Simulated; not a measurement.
Rigid (111) slab of VN, space group Fm-3m (No. 225):

```yaml
crystal:
  lattice:
    - [2.87993, 0.00000, 0.00000]
    - [-1.43997, 2.49410, 0.00000]
    - [0.00000, 0.00000, 25.23010]
  atoms:
    - { symbol: N, position: [0.33333, 0.66667, 0.33690] }
    - { symbol: V, position: [0.66667, 0.33333, 0.38350] }
    - { symbol: N, position: [0.00000, 0.00000, 0.43010] }
    - { symbol: V, position: [0.33333, 0.66667, 0.47670] }
    - { symbol: N, position: [0.66667, 0.33333, 0.52672] }
    - { symbol: V, position: [0.00000, 0.00000, 0.57354] }
    - { symbol: N, position: [0.33333, 0.66667, 0.62117] }
    - { symbol: V, position: [0.66667, 0.33333, 0.65838] }
```

Level of theory: DFT PBEsol, scalar-relativistic, plane waves, PAW. Plane waves to 420 eV, a k mesh through Γ of 12×12×1 on the computed 9-atom cell and Gaussian smearing (0.10 eV); no spin polarisation. A dipole correction removes the field between periodic images along c.

An adatom of B is held over the places (i/3, j/3) of the 1×1 surface cell, counted from the highest atom (V), and only its height relaxes; one adatom per 7.2 Å². This grid misses the bridge places.

Heights over the highest slab atom in Å:

```csv
i,j=0,j=1,j=2
0,2.06,1.77,1.77
1,1.77,1.77,1.39
2,1.77,1.33,1.77
```

**Question.** Among these places, where is the adatom most and least stable, and how far apart in energy?

**Answer.** Lowest at (i, j) = (1, 2); highest at (0, 0), 1.13 eV above. All energies in eV:

| i | j=0 | j=1 | j=2 |
| --- | --- | --- | --- |
| 0 | 1.13 | 0.66 | 0.66 |
| 1 | 0.66 | 0.66 | 0.00 |
| 2 | 0.66 | 0.20 | 0.66 |

Spin polarisation was left out, and a magnetic state may lie lower.

Wall time of the runs, where recorded: PBEsol cell relaxation (2 atoms), 3.4 s on one thread; PBEsol relaxation (5 runs, 8 to 9 atoms), 17 to 82 s each on 2 to 4 threads. They ran on various AMD EPYC and Intel Xeon processors. Launch command of the longest: `dft run input.yaml --threads 2 --pin off --max-ram 5120MiB --backend cpu --events-out ev --progress --plain --runs-dir out`. The times give a sense of scale, and aren't a controlled comparison. The hosts were shared with other jobs. The program was a development build.
